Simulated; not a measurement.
GdZn (Pm-3m), the program, DFT, LDA, PAW with the program's default frozen-core files, scalar-relativistic.

Command: `dft run input.yaml --threads 2 --pin off --max-ram 5120MiB --backend cpu --events-out ev --progress --plain --runs-dir out`

```yaml
crystal:
  lattice:
    - [3.618, 0.0, 0.0]
    - [0.0, 3.618, 0.0]
    - [0.0, 0.0, 3.618]
  atoms:
    - { symbol: Gd, position: [0.0, 0.0, 0.0], spin: 7.1, spin_axis: [0.0, 0.0, 1.0] }
    - { symbol: Zn, position: [0.5, 0.5, 0.5] }
magnetization:
  noncollinear: true
  spin_spiral: { q: [0.5, 0.5, 0.0] }
kpoints:
  mp_grid: { grid: [12, 12, 12] }
scf:
  occupations: { method: fermi_dirac, width: 0.05 }
  max_iter: 100
hamiltonian:
  xc: lda
  pseudopotentials: { kind: paw }
output:
  eigenvalues: false
```

Output:

```
Error: inconsistent input (magnetization.spin_spiral, crystal.atoms[].spin_axis): no atom starts with a moment across z, which is what a spiral turns (a moment without a spin_axis starts along z); type a spin_axis across z, or at a slant to it for a cone
```

Task: What is wrong with this input?

Result: Moments along the rotation axis don't turn, so there is no spiral.

Cost: the run behind this (2 atoms in its input) lasted 0.03 s of wall time on 2 threads of Arm Neoverse V2, with a peak memory of 0.054 GiB. The host was shared, so the time is rough. The program was a development build.
